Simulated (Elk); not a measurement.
Runs of Elk 11.2.3 (patched build) on LiF (Griceite). Symmetry: Fm-3m, No. 225, cubic system. The conventional cell has a = 4.028 Å, b = 4.028 Å, c = 4.028 Å, α = 90.00°, β = 90.00°, γ = 90.00°. F (site symmetry m-3m) is surrounded by 6 Li at 2.01 Å. Li (site symmetry m-3m) is surrounded by 6 F at 2.01 Å. 

| task | level | potentials or basis | k mesh | muffin-tin radii | gmaxvr | lmaxapw | nxlo | lorbcnd | rgkmax | gap on the mesh (eV) | V0 of scaled cells (Å³/atom) | B0 (GPa) |
| --- | --- | --- | --- | --- | --- | --- | --- | --- | --- | --- | --- | --- |
| equation of state | PBEsol | APW+lo converged | 11 × 11 × 11 | Li 1.68, F 1.87 bohr | 20 | 10 | 2 | yes | 10 | - | 8.03 | (c) |
| equation of state | PBE | APW+lo converged | 11 × 11 × 11 | Li 1.68, F 1.87 bohr | 20 | 10 | 2 | yes | 10 | - | 8.41 | 67 |
| band structure | PBEsol | APW+lo | 11 × 11 × 11 | F 1.87, Li 1.68 bohr | 14 | 9 | - | - | 8 | 8.90 | - | - |
| band structure | PBE | APW+lo | 11 × 11 × 11 | Li 1.72, F 1.91 bohr | 14 | 9 | - | - | 8 | 9.07 | - | - |
| single point | PBE | APW+lo | 11 × 11 × 11 | F 1.87, Li 1.68 bohr | 14 | 9 | - | - | 8 | 9.07 | - | - |
| band structure | LDA | APW+lo | 11 × 11 × 11 | F 1.91, Li 1.72 bohr | 14 | 9 | - | - | 8 | (b) | - | - |
| band structure | TB-mBJ | APW+lo | 11 × 11 × 11 | F 1.91, Li 1.72 bohr | 14 | 9 | - | - | 8 | 12.69 | - | - |
| equation of state | PBE | APW+lo converged | 11 × 11 × 11 | F 1.87, Li 1.68 bohr | 20 | 10 | 2 | yes | 10 | - | 8.41 | 67 |
| equation of state | BP86+D4 | APW+lo converged | 9 × 9 × 9 | F 1.87, Li 1.68 bohr | 20 | 10 | 2 | yes | 10 | - | 8.21 | 69 |
| single point | PBEsol | APW+lo converged | 11 × 11 × 11 | Li 1.68, F 1.87 bohr | 20 | 10 | 2 | yes | 10 | 8.90 | - | - |
| equation of state | BP86 | APW+lo converged | 9 × 9 × 9 | F 1.87, Li 1.68 bohr | 20 | 10 | 2 | yes | 10 | - | 8.42 | (a) |
| single point | PBE | APW+lo converged | 11 × 11 × 11 | F 1.87, Li 1.68 bohr | 20 | 10 | 2 | yes | 10 | 9.07 | - | - |

Alike in all rows: no spin polarisation; cell as given; smearing fermi-dirac 0.05 eV.

Estimate the missing entries.

(a) 66; (b) 8.82; (c) 72.

Caveats: an odd mesh through Γ misses points on the zone boundary, where band edges often lie (some runs); this is a model potential without an energy functional, so only levels have meaning (some runs).

Not every run made on this cell is shown here.

Cost: 11 timed runs behind this (inputs of 2 atoms) needed 3.6 s to 4.2 min of wall time each (median 16 s), on 2 to 4 threads of various AMD EPYC, Arm Neoverse and Intel Xeon processors. Of these: PBEsol band structure, 4.4 s on 4 threads; PBE band structure, 6.9 s on 4 threads; PBEsol single point, 15 s on 4 threads; TB-mBJ band structure, 37 s on 4 threads; BP86+D4 equation of state, 2.4 min on 4 threads; PBEsol equation of state, 4.2 min on 2 threads. Launch command of the longest: `OMP_NUM_THREADS=2 elk`. Each time covers all that its run computed. The hosts were shared with other jobs, which can slow a run.
